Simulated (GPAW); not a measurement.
Crystal: Ta2CN.

```xyz
4
Lattice="3.1468 0.0000 0.0000 0.0000 3.1468 0.0000 0.0000 0.0000 4.4577" Properties=species:S:1:pos:R:3 pbc="T T T"
Ta    1.5734    1.5734    2.2288
Ta    0.0000    0.0000    0.0000
N     1.5734    1.5734    0.0000
C     0.0000    0.0000    2.2288
```

The cell comes from a database or a generator and needn't be the stable form of this composition.

Base run:

```yaml
Program: GPAW 26.7.0
Functional: LDA
Potentials_or_basis: the program's PAW data sets (release 1.2.1) made for this functional
Cutoff: 800 eV
Basis: pw
k_mesh: 7 × 7 × 5
Occupations: fermi-dirac, width 0.05 eV
Spin: no spin polarisation
```

Its results: pressure -17.1 GPa.

Question: The run is repeated on the same cell with these changes: functional from LDA to PBEsol; potentials or basis from the program's PAW data sets (release 1.2.1) made for this functional to PAW data sets generated in the run's folder for this functional. What comes out?

Answer: Pressure -9.8 GPa.

Wall times with 4 atoms in the input: LDA band structure, 2 min; PBEsol band structure, 2 min. They ran on one thread of Arm Neoverse V2. This isn't a like-for-like benchmark. The hosts were shared, so the times are rough.
